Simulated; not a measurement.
Calculated ²⁷Al NMR of the central transition for AlH3O3

Cell: a computed structure from the Materials Project (it need not be an observed phase), atoms as given.

Space group P-1 (No. 2); a = 5.1809, b = 6.1281, c = 7.0993 Å, α = 85.05°, β = 85.72°, γ = 81.71°.

```
site  Wyckoff  site symmetry       x       y       z
 Al1       2i              1  0.5188  0.1661  0.8336
 Al3       2i              1  0.0012  0.3327  0.6682
  H5       2i              1  0.1644  0.9466  0.7911
  H7       2i              1  0.6320  0.4582  0.3062
  H9       2i              1  0.2770  0.2732  0.3516
 H11       2i              1  0.8198  0.7898  0.9035
 H13       2i              1  0.7334  0.0902  0.5011
 H15       2i              1  0.2272  0.5927  0.9946
 O17       2i              1  0.2397  0.0612  0.7114
 O19       2i              1  0.7150  0.5586  0.2150
 O21       2i              1  0.1477  0.3761  0.4165
 O23       2i              1  0.6408  0.8626  0.9158
 O25       2i              1  0.7276  0.1822  0.6088
 O27       2i              1  0.1969  0.6975  0.0950
```

One atom of each set is listed.

Method: Kohn–Sham DFT, PBE, plane waves and PAW, scalar-relativistic, 420 eV cutoff, Γ-centred 5×4×4 k-points, Fermi–Dirac smearing 0.02 eV.

²⁷Al has I = 5/2 and Q = 146.6 mb (Pyykkö 2018); at 35.2 T its Larmor frequency is ν₀ = 390.8 MHz. Only the quadrupole interaction is simulated: positions count from each site's isotropic chemical shift, and J coupling is left out, as are shift anisotropy and dipolar coupling, which fast spinning averages.

Question: Simulate the second-order pattern (fast magic-angle spinning, Gaussian broadening 0.01 kHz) of site Al1 (6 O at 1.86–1.95 Å).

Answer: The calculation gives C_Q = -3.33 MHz and η = 0.45, so ν_Q = 0.500 MHz and the centre of gravity lies at -0.465 ppm (-0.182 kHz).

(offset (kHz), height): (-0.4621, 0), (-0.4470, 1), (-0.4319, 8), (-0.4167, 8), (-0.4016, 9), (-0.3864, 9), (-0.3713, 9), (-0.3562, 10), (-0.3410, 17), (-0.3259, 31), (-0.3107, 34), (-0.2956, 37), (-0.2805, 41), (-0.2653, 48), (-0.2502, 80), (-0.2351, 98), (-0.2199, 74), (-0.2048, 67), (-0.1896, 65), (-0.1745, 66), (-0.1594, 69), (-0.1442, 78), (-0.1291, 100), (-0.1139, 80), (-0.0988, 65), (-0.0837, 57), (-0.0685, 52), (-0.0534, 48), (-0.0383, 45), (-0.0231, 32), (-0.0080, 2), (0.0072, 0)

The run took 71 s of wall time (71 s of CPU time) and 0.85 GiB at its peak, on 1 thread of Intel Xeon Platinum 8259CL CPU @ 2.50GHz (Skylake/Cascade Lake) (x86_64; 32 cores open to the job, memory cap 2.5 GiB, no GPU), a shared host with a load of 0.7 a core.
